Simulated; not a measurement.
Theory: DFT PBE, scalar-relativistic, plane waves, PAW. Settings: cutoff 420 eV, Γ-centred meshes spaced at most about 0.3 Å⁻¹, and about 0.25 Å⁻¹ or finer for metals (2π included), Gaussian smearing. Collinear spin in cells that started with moments and kept them past the coarse steps, no spin elsewhere.

All energies are static (0 K, no zero-point motion).

Compare these two cells of Ti₃In, each relaxed at this level.

A. (site moments Ti 0.5 (×2), 0.9 μB)

Space group P-3m1 (No. 164). a = 4.099 Å, b = 4.099 Å, c = 5.835 Å, α = 90.00°, β = 90.00°, γ = 120.00°
| atom | site | symmetry | x | y | z |
| --- | --- | --- | --- | --- | --- |
| Ti | 2d | 3m. | 0.3333 | 0.6667 | 0.7179 |
| Ti | 1b | -3m. | 0.0000 | 0.0000 | 0.5000 |
| In | 1a | -3m. | 0.0000 | 0.0000 | 0.0000 |

B. (no spin)

Space group P6_3/mmc (No. 194). a = 5.922 Å, b = 5.922 Å, c = 4.792 Å, α = 90.00°, β = 90.00°, γ = 120.00°
```tsv
atom	site	symmetry	x	y	z
Ti	6h	mm2	0.1645	0.3290	0.2500
In	2d	-6m2	0.3333	0.6667	0.7500
```

Problem. Which form is favoured at zero pressure, and by what margin per atom?

Solution. B is lower, by 0.68 eV/atom. A has space group P-3m1 (No. 164), 21.2 Å³/atom and no gap on its mesh; B has the Ni3Sn (D0_19) type, space group P6_3/mmc (No. 194), 18.2 Å³/atom and no gap. Counting all near atoms (those within 1.25 times the shortest distance at each site; a slash parts the counts of unlike sites), A has Ti 6/8, In 8 and B has Ti 12, In 12. Their magnetic states differ too. The denser one is the lower, and pressure would at first widen the difference. In A, Ti on a site of symmetry 3m has 3 Ti at 2.69 Å, 3 In at 2.88 Å and 3 Ti at 3.47 Å; Ti on a site of symmetry -3m has 6 Ti at 2.69 Å and 2 In at 2.92 Å; In is surrounded by 8 Ti at 2.88–2.92 Å. In B, Ti is surrounded by 8 Ti at 2.92–3.00 Å and 4 In at 2.96 Å; In is surrounded by 12 Ti at 2.96 Å. Origin: A was invented; B is a Materials Project cell, relaxed.

The magnetic state reached may not be the lowest. With atoms moved at random, P6_3/mmc came back. Other cells relaxed within their symmetry can be saddle points. Some structure types and database cells were kept out of the candidates from the start, so a known form may be missing.

Of two of the runs behind this (PBE cell relaxation; inputs of 4 to 8 atoms), the shorter needed 3.4 min of wall time and the longer 8.2 min, on one thread of Intel Xeon at 2.5 GHz (Skylake/Cascade Lake). Launch command: `dft run input.yaml --threads 1 --pin off --max-ram 2560MiB --backend cpu --events-out ev --progress --plain --runs-dir out`. The hosts were shared, and the program was a development build.
